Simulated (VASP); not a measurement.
LaP2Ru2:

```
CELL_PARAMETERS angstrom
-2.01271 2.01271 5.47562
2.01271 -2.01271 5.47562
2.01271 2.01271 -5.47562
ATOMIC_POSITIONS crystal
La 0.00000 0.00000 0.00000
P 0.64509 0.64509 0.00000
P 0.35491 0.35491 0.00000
Ru 0.75000 0.25000 0.50000
Ru 0.25000 0.75000 0.50000
```

The cell is a database's computed one.

| Quantity | Value |
| --- | --- |
| Program | VASP 6.6.1 |
| Task | relaxation of cell and atoms |
| Functional | PBE |
| Potentials or basis | VASP PAW PBE potentials, release 64 (La, P, Ru) |
| Cutoff | 300 eV |
| k mesh | 7 × 7 × 7 |
| Occupations | methfessel-paxton, width 0.1 eV |
| Spin | no spin polarisation |

At the start: pressure 1.6 GPa; volume 17.75 Å³/atom.

Task: Where does the relaxation end?

Result: Over 9 steps the energy falls by 3.3 meV/atom and the volume is 17.69 Å³/atom (-0.3 %); space group I4/mmm (No. 139, to 0.05 Å).

Step by step:
| step | energy change (eV) | largest force (eV/Å) | pressure (GPa) | volume (Å³) |
| --- | --- | --- | --- | --- |
| 1 | 0.0000 | 0.4157 | 1.57 | 88.73 |
| 2 | 0.0096 | 0.1958 | -3.59 | 90.97 |
| 3 | -0.0084 | 0.1596 | -0.60 | 89.63 |
| 4 | -0.0133 | 0.0804 | -0.35 | 89.17 |
| 5 | -0.0161 | 0.0440 | 0.09 | 88.46 |
| 6 | -0.0166 | 0.0237 | -0.13 | 88.49 |
| 7 | -0.0166 | 0.0255 | -0.11 | 88.49 |
| 8 | -0.0165 | 0.0263 | 0.25 | 88.32 |
| 9 | -0.0166 | 0.0052 | 0.03 | 88.43 |

Final structure:
```yaml
crystal:
  lattice:
    - [-2.02358, 2.02358, 5.39857]
    - [2.02358, -2.02358, 5.39857]
    - [2.02358, 2.02358, -5.39857]
  atoms:
    - { symbol: La, position: [0.00000, 0.00000, 0.00000] }
    - { symbol: P, position: [0.64215, 0.64215, 0.00000] }
    - { symbol: P, position: [0.35785, 0.35785, 0.00000] }
    - { symbol: Ru, position: [0.75000, 0.25000, 0.50000] }
    - { symbol: Ru, position: [0.25000, 0.75000, 0.50000] }
```

Caveat: the cutoff is under 1.25 times the usual one of these potentials, so pressure, stress and relaxed cells hold a basis-set (Pulay) error.

Run time: the PBE cell relaxation behind this (5 atoms in its input) took 1.9 min on 2 MPI ranks of AMD EPYC 9R45 (Zen 5). Command: `mpirun -np 2 vasp_std > vasp.out`. The host was shared, so the time is rough.
